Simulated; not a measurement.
VO2:

```
CELL_PARAMETERS angstrom
2.51207 -1.53360 0.00000
2.51207 1.53360 0.00000
-1.55291 0.00000 4.80323
ATOMIC_POSITIONS crystal
V 0.00000 0.00000 0.00000
O 0.26167 0.26167 0.79892
O 0.73833 0.73833 0.20108
```

The cell comes from a database or a generator and needn't be the stable form of this composition.

* Program: an electronic-structure code
* Task: relaxation of cell and atoms
* Functional: PBE
* Dispersion: D4
* Potentials or basis: built-in PAW
* Cutoff: 420 eV (not typed: the program's choice for these potentials)
* k mesh: 10 × 10 × 6
* Occupations: fermi-dirac, width 0.05 eV
* Spin: collinear spin, ferromagnetic start
* Starting moments: [2.0, 0.0, 0.0] μB

At the start: volume 12.34 Å³/atom.

Problem. Where does the relaxation end?

Solution. It ends after 12 steps and the volume is 10.96 Å³/atom (-11.2 %); space group R-3m (No. 166, to 0.05 Å); moment 1.00 μB per cell.

Step by step:
```csv
step,energy change (eV),largest force (eV/Å),volume (Å³)
1,0.0000,0.5368,37.01
2,-0.0895,0.3753,34.51
3,-0.1376,0.3437,32.33
4,-0.1466,0.1793,32.93
5,-0.1492,0.0072,33.20
6,-0.1482,0.0027,33.43
7,-0.1485,0.0010,33.37
8,-0.1395,0.0008,33.37
9,-0.1423,0.0038,32.96
10,-0.1404,0.0036,32.96
11,-0.1409,0.0006,32.87
12,-0.1405,0.0007,32.87
```

Final structure:
```yaml
crystal:
  lattice:
    - [2.48817, -1.43678, -0.02869]
    - [2.48817, 1.43678, -0.02869]
    - [-1.59299, 0.00000, 4.61601]
  atoms:
    - { symbol: V, position: [0.00000, 0.00000, 0.00000] }
    - { symbol: O, position: [0.26185, 0.26185, 0.78393] }
    - { symbol: O, position: [0.73815, 0.73815, 0.21607] }
```

Caveat: the plane-wave basis is chosen anew once the cell has moved, so the energies of steps on either side of that aren't comparable; the pressure holds a Pulay correction of +0.8 GPa for the finite cutoff.

Timing: the PBE+D4 cell relaxation behind this (3 atoms in its input) took 2.3 min of wall time on 2 threads of Intel Xeon at 2.5 GHz (Skylake/Cascade Lake), with a peak memory of 0.5 GiB. The command was `dft run input.yaml --threads 2 --pin off --max-ram 5632MiB --backend cpu --events-out ev --progress --plain --runs-dir out`. The host was shared, and the program was a development build.
